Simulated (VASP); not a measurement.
MnSe:

```
Se Mn
1.0
     0.00000    2.73429    2.73429
     2.73429    0.00000    2.73429
     2.73429    2.73429    0.00000
Se Mn
1 1
Cartesian
  2.7343 2.7343 2.7343
  0.0000 0.0000 0.0000
```

The cell is a database's computed one.

* Program: VASP 6.6.1
* Task: single point
* Functional: PBEsol
* Potentials or basis: VASP PAW PBE potentials, release 64 (Se, Mn_pv)
* Cutoff: 520 eV
* k mesh: 8 × 8 × 8
* Occupations: fermi-dirac, width 0.05 eV
* Spin: collinear spin, ferromagnetic start
* Starting moments: [0.0, 4.0] μB

On this cell: pressure -6.1 GPa; largest force zero by symmetry; net moment 4.69 μB per cell; site moments Se +0.09; Mn +4.24 μB; band gap on the k mesh none (metal or under the smearing width).

The same run follows on a disturbed copy (atoms moved at random, drawn with an rms of 0.05 Å):

```
Se Mn
1.0
     0.00000    2.73429    2.73429
     2.73429    0.00000    2.73429
     2.73429    2.73429    0.00000
Se Mn
1 1
Cartesian
  2.7714 2.7681 2.6930
  -0.0101 -0.0433 0.0388
```

Problem. What changes?

Solution. The energy (extrapolated to zero smearing) moves by +7.4 meV/atom; pressure -5.7 GPa; largest force 0.244 eV/Å; net moment 4.70 μB per cell; site moments Se +0.09; Mn +4.24 μB; band gap on the k mesh none (metal or under the smearing width).

Forces on the atoms (eV/Å):
```
Se  -0.093 -0.156  0.163
Mn   0.093  0.156 -0.163
```

Stress tensor (GPa, compression positive):
```
-5.90 -0.01  0.01
-0.01 -5.60  0.02
 0.01  0.02 -5.56
```

Caveats: the PAW data sets were made with another functional, which shifts forces and pressure a little; a cell with one magnetic atom can't hold antiferromagnetic order, which such compounds often take; semilocal functionals often make such compounds metallic where correlation or magnetic order opens a gap, which also shifts bond lengths.

Run times: of two timed runs behind this (PBEsol single point; inputs of 2 atoms), the shorter needed 27 s of wall time and the longer 3.9 min, on one MPI rank of Intel Xeon 6975P-C (Granite Rapids). Launch command: `mpirun -np 1 vasp_std > vasp.out`. The hosts were shared with other jobs.
